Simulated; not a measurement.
GaGeTe:

```xyz
6
Lattice="2.0361 1.1755 12.0049 -2.0361 1.1755 12.0049 0.0000 -2.3511 12.0049" Properties=species:S:1:pos:R:3 pbc="T T T"
Te    0.0000    0.0000   31.9222
Te    0.0000    0.0000    4.0925
Ge    0.0000    0.0000   24.4095
Ge    0.0000    0.0000   11.6053
Ga    0.0000    0.0000   26.8456
Ga    0.0000    0.0000    9.1691
```

The cell is a database's computed one.

| Quantity | Value |
| --- | --- |
| Program | unnamed code |
| Task | relaxation of cell and atoms |
| Functional | PBEsol |
| Potentials or basis | built-in PAW |
| Cutoff | 420 eV (not typed: the program's choice for these potentials) |
| k mesh | 8 × 8 × 8 |
| Occupations | fermi-dirac, width 0.05 eV |
| Spin | no spin polarisation |

At the start: volume 28.73 Å³/atom.

Question: Where does the relaxation end?

Answer: It ends after 6 steps and the volume is 27.55 Å³/atom (-4.1 %); space group R-3m (No. 166, to 0.05 Å).

Step by step:
```
step  energy change (eV)  largest force (eV/Å)  volume (Å³)
   1              0.0000                0.0280       172.40
   2             -0.0101                0.0820       166.54
   3             -0.0154                0.0486       165.49
   4             -0.0170                0.0105       165.12
   5             -0.0170                0.0007       165.32
   6             -0.0158                0.0007       165.32
```

Final structure:
```cif
data_structure
_symmetry_space_group_name_H-M 'P 1'
_symmetry_Int_Tables_number 1
_cell_length_a 11.8630
_cell_length_b 11.8630
_cell_length_c 11.8630
_cell_angle_alpha 19.664
_cell_angle_beta 19.664
_cell_angle_gamma 19.664
_cell_volume 165.32
loop_
_atom_site_label
_atom_site_type_symbol
_atom_site_fract_x
_atom_site_fract_y
_atom_site_fract_z
_atom_site_occupancy
Te1 Te 0.88255 0.88255 0.88255 1
Te2 Te 0.11745 0.11745 0.11745 1
Ge1 Ge 0.67810 0.67810 0.67810 1
Ge2 Ge 0.32190 0.32190 0.32190 1
Ga1 Ga 0.74781 0.74781 0.74781 1
Ga2 Ga 0.25219 0.25219 0.25219 1
```

Caveat: the plane-wave basis is chosen anew once the cell has moved, so the energies of steps on either side of that aren't comparable; the PAW data sets come from PBE, with cores solved anew for the run's functional, which leaves a small shift of forces and pressure.

Time and hardware: a run of the PBEsol cell relaxation behind this (6 atoms in its input) took 3.6 min of wall time on one thread of Intel Xeon at 2.3 GHz, with a peak memory of 0.77 GiB. Launch command: `dft run input.yaml --threads 1 --pin off --max-ram 3584MiB --backend cpu --events-out ev --progress --plain --runs-dir out`. The host was shared, so the time is rough. The program was a development build.
